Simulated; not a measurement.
All numbers below come from DFT PBE, scalar-relativistic, plane waves, PAW. All cells share a 420 eV cutoff and Γ-centred k meshes spaced about 0.3 Å⁻¹ or finer (0.25 for metals, 2π included). Collinear spin where magnetic atoms keep a moment. Cell and atoms relax within the symmetry of the start, first on a coarse mesh.

One candidate of a structure search for LaNiBN was built on the sites of a database cell of BaAlSiH (P3m1), with a guessed size and parallel starting moments:

Space group P3m1 (No. 156). a = 3.991 Å, b = 3.991 Å, c = 4.846 Å, α = 90.00°, β = 90.00°, γ = 120.00°
| atom | site | symmetry | x | y | z |
| --- | --- | --- | --- | --- | --- |
| La | 1a | 3m. | 0.0000 | 0.0000 | 0.0004 |
| Ni | 1b | 3m. | 0.3333 | 0.6667 | 0.5423 |
| B | 1c | 3m. | 0.6667 | 0.3333 | 0.1349 |
| N | 1c | 3m. | 0.6667 | 0.3333 | 0.4652 |

Question: Where does the relaxation end?

Answer: It goes from P3m1 at 16.7 Å³/atom to P3m1 at 14.6 Å³/atom, with no moments. Conventional cell: a = 3.744 Å, c = 4.808 Å. La is surrounded by 3 N at 2.56 Å, 3 B at 2.98 Å, 3 Ni at 3.11 Å and 3 Ni at 3.35 Å; Ni has 3 B at 2.17 Å, 3 N at 2.47 Å, 3 La at 3.11 Å and 3 La at 3.35 Å; B has 1 N at 1.40 Å, 3 Ni at 2.17 Å and 3 La at 2.98 Å; N has 1 B at 1.40 Å, 3 Ni at 2.47 Å and 3 La at 2.56 Å.

```cif
data_structure
_symmetry_space_group_name_H-M 'P 1'
_symmetry_Int_Tables_number 1
_cell_length_a 3.7435
_cell_length_b 3.7435
_cell_length_c 4.8082
_cell_angle_alpha 90.000
_cell_angle_beta 90.000
_cell_angle_gamma 120.000
_cell_volume 58.35
loop_
_atom_site_label
_atom_site_type_symbol
_atom_site_fract_x
_atom_site_fract_y
_atom_site_fract_z
_atom_site_occupancy
La1 La 0.00000 0.00000 0.88361 1
Ni1 Ni 0.33333 0.66667 0.35011 1
B1 B 0.66667 0.33333 0.30933 1
N1 N 0.66667 0.33333 0.59986 1
```

Question: How far does this end lie above the lowest LaNiBN cell of the search, and what is that cell?

Answer: It lies 0.43 eV/atom above the lowest cell, into which a cell as deposited in COD also relaxes. Space group P4/nmm (No. 129), tetragonal, a = 3.758 Å, c = 7.422 Å. Around La lie 5 N at 2.53–2.66 Å, 4 B at 2.98 Å and 4 Ni at 3.05 Å; around Ni lie 4 B at 2.15 Å, 4 Ni at 2.66 Å and 4 La at 3.05 Å; B has 1 N at 1.45 Å, 4 Ni at 2.15 Å and 4 La at 2.98 Å; around N lie 1 B at 1.45 Å and 5 La at 2.53–2.66 Å. Counting B, La or Ni atoms around N (for each partner element, those within 1.25 times its shortest distance or 1.15 times the sum of covalent radii, where it is the nearest in units of that sum or under 1.3; a plus sign parts groups by distance over the sum of covalent radii), the guess's end has N 4+3 and the lowest cell has N 6. The lowest cell has 13.1 Å³/atom and no gap on its mesh; the guess's end has none either.

A magnetic state wasn't ruled out in cells without spin, among them P4/nmm. Trial moments fell under 0.15 μB along the way in P3m1; another start might hold them. The guess's end is held by its symmetry and can be a saddle point. Forms with larger cells weren't tried and may lie lower. Some types were kept out of the candidates beforehand, so the set may lack a known form.

Timing: 5 of the runs behind this (PBE cell relaxation; inputs of 4 to 8 atoms) needed 80 s to 4.3 min of wall time each (median 4.2 min), on one thread of Arm Neoverse V1. Launch command: `dft run input.yaml --threads 1 --pin off --max-ram 2560MiB --backend cpu --events-out ev --progress --plain --runs-dir out`. The hosts were shared, and the program was a development build.
